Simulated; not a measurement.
Set up this calculation, as the native input.

```yaml
Task: band structure
Functional: PBEsol
Potentials_or_basis: all-electron LAPW, scalar-relativistic
Cutoff: 285 eV (chosen from the basis error)
Basis_error_allowed: 0.002 eV/atom
k_mesh: 7 × 7 × 7
Occupations: fermi-dirac, width 0.05 eV
Spin: collinear spin, ferromagnetic start
Starting_moments: "[0.0, 1.0, 1.0, 1.0] μB"
```

The system is Ni3Pt.

```
Pt Ni
1.0
     3.62457    0.00000    0.00000
     0.00000    3.62457    0.00000
     0.00000    0.00000    3.62457
Pt Ni
1 3
Cartesian
  0.0000 0.0000 0.0000
  1.8123 1.8123 0.0000
  0.0000 1.8123 1.8123
  1.8123 0.0000 1.8123
```

The cell comes from a database or a generator and needn't be the stable form of this composition.

One way to write it, as run:

input.yaml

```yaml
crystal:
  lattice:
    - [3.62456679, 0.0, 0.0]
    - [0.0, 3.62456679, 0.0]
    - [0.0, 0.0, 3.62456679]
  atoms:
    - { symbol: Pt, position: [0.0, 0.0, 0.0] }
    - { symbol: Ni, position: [0.5, 0.5, 0.0], spin: 1.0 }
    - { symbol: Ni, position: [0.0, 0.5, 0.5], spin: 1.0 }
    - { symbol: Ni, position: [0.5, 0.0, 0.5], spin: 1.0 }
kpoints:
  mp_grid: { grid: [7, 7, 7] }
  band_path:
    path:
      - [0.0, 0.0, 0.0]
      - [0.0, 0.5, 0.0]
      - [0.5, 0.5, 0.0]
      - [0.0, 0.0, 0.0]
      - [0.5, 0.5, 0.5]
      - [0.0, 0.5, 0.0]
    npoints: 10
scf:
  occupations: { method: fermi_dirac, width: 0.05 }
hamiltonian:
  xc: pbesol
  pseudopotentials: { kind: all_electron, lapw: { basis_error: 0.002 } }
magnetization:
  spin_polarized: true
output:
  forces: true
  stress: true
  eigenvalues: true
```

Potentials or basis: all-electron LAPW, scalar-relativistic.

Command:

```console
$ dft run input.yaml --threads 4 --pin off --max-ram 12288MiB --backend cpu --events-out ev --progress --plain --runs-dir out
```

It gave:

```
Pressure                : -5.0 GPa
Band gap along the path : none (metal or under the smearing width)
Net moment              : 2.08 μB per cell
Absolute moment         : 2.34 μB per cell
Site moments            : Pt +0.29; Ni +0.62 μB
```

Caveat: spin-orbit coupling is left out, which moves the levels of the heavy elements.

Run time: 21 s on 4 threads of Arm Neoverse V2 (shared host), peak memory 0.56 GiB.
